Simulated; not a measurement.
A surface is cut from this relaxed crystal of SrClF:

Space group P4/nmm:1 (No. 129). a = 4.086 Å, b = 4.086 Å, c = 6.911 Å, α = 90.00°, β = 90.00°, γ = 90.00°
```
atom site symmetry x y z
  Sr    2c       4mm  0.5000  0.0000  0.2013
  Cl    2c       4mm  0.5000  0.0000  0.6437
   F    2a      -4m2  0.0000  0.0000  0.0000
```

Miller indices refer to the conventional cell of P4/nmm (No. 129), a = 4.086 Å, b = 4.086 Å, c = 6.911 Å, α = 90.00°, β = 90.00°, γ = 90.00°. The bulk's gap is 5.73 eV.

The (001) slab of 10 planes, 11.8 Å thick with 15 Å of vacuum as cut; outer planes Cl (top) and Cl (bottom).

Computed with DFT PBEsol, scalar-relativistic, plane waves, PAW. Cutoff 420 eV; k points 7×7×1 on the computed 12-atom cell (Γ-centred); Gaussian smearing, width 0.05 eV; no spin polarisation. A dipole correction removes the field between periodic images along c.

Results for the relaxed slab:

* Surface energy (mean of both faces): 0.21 J/m²
* Gap of the slab on the mesh: 5.87 eV

Relaxation lowers the energy by 0.005 J/m² a face; the largest move is 0.053 Å.

```tsv
plane (bottom to top)	atoms	spacing to next, bulk (Å)	relaxed (Å)	change (%)
1	Cl	1.072	1.137	+6.1
2	Sr	1.391	1.384	-0.5
3	F2	1.391	1.386	-0.4
4	Sr	1.072	1.071	0.0
5	Cl	1.986	1.986	0.0
6	Cl	1.072	1.071	0.0
7	Sr	1.391	1.386	-0.4
8	F2	1.391	1.384	-0.5
9	Sr	1.072	1.137	+6.1
10	Cl
```

An odd mesh misses points on the zone edge, so a gap read on it can be too wide.

Wall-clock times, where recorded: PBEsol single point (2 runs, 6 to 12 atoms), 9.9 to 36 s each; PBEsol cell relaxation (6 atoms), 23 s; PBEsol relaxation (12 atoms), 2.2 min. They ran on one thread of AMD EPYC 9R14 (Zen 4), where recorded. Each time covers all that its run computed. Some hosts were shared, so the times are rough. The program was a development build.
